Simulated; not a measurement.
# CsH: course of a relaxation

Level of theory: DFT PBE, scalar-relativistic, plane waves, PAW. Settings: 420 eV cutoff, 6×6×6 k-mesh, Gaussian smearing of 0.02 eV, no spin polarisation.

What was changed: biaxial strain in the a-b plane, c and atoms relaxed: +1.5 %.

Input:

```yaml
crystal:
  lattice:
    - [3.9115545838, 0.0, 0.0]
    - [0.0, 3.9115545838, 0.0]
    - [0.0, 0.0, 3.8190646232]
  atoms:
    - { symbol: Cs, position: [0.0, 0.0, 0.0] }
    - { symbol: H, position: [0.5, 0.5, 0.5] }
basis:
  ecutwfc: 420
kpoints:
  mp_grid: { grid: [6, 6, 6] }
hamiltonian:
  xc: pbe
scf:
  occupations: { method: gaussian, width: 0.02 }
output:
  forces: true
  stress: true
  eigenvalues: true
relax:
  adjacent_minimum: "off"
  f_tol: 0.008
  max_steps: 40
  cell: { stress_tol: 0.05, fix: [a, b, gamma] }
```

F is the free energy. Steps run on the plane waves of an earlier cell, but the last one, and at times one on the way, on a freshly chosen basis, so a repeated geometry can differ a little in energy. The held parts of the cell keep their stress, so P needn't end at zero.

Steps:

| step | F − F(1) (eV) | largest force component (eV/Å) | V (Å³/atom) | P (GPa) |
| --- | --- | --- | --- | --- |
| 1 | 0.0000 | 0.000 | 29.216 | -0.22 |
| 2 | -0.0006 | 0.000 | 29.395 | -0.28 |
| 3 | -0.0007 | 0.000 | 29.531 | -0.33 |
| 4 | -0.0008 | 0.000 | 29.531 | -0.33 |

Relaxed structure:

```
CELL_PARAMETERS angstrom
3.91155 0.00000 0.00000
0.00000 3.91155 0.00000
0.00000 0.00000 3.86024
ATOMIC_POSITIONS crystal
Cs 0.00000 0.00000 0.00000
H 0.50000 0.50000 0.50000
```

Symmetry: P4/mmm, No. 123, tetragonal system. The conventional cell has a = 3.912 Å, b = 3.912 Å, c = 3.860 Å, α = 90.00°, β = 90.00°, γ = 90.00°. Around Cs (site symmetry 4/mmm) lie 8 H at 3.37 Å and 6 Cs at 3.86 to 3.91 Å. Around H (site symmetry 4/mmm) lie 8 Cs at 3.37 Å and 6 H at 3.86 to 3.91 Å.

The run converged. The run took about 4 core-seconds.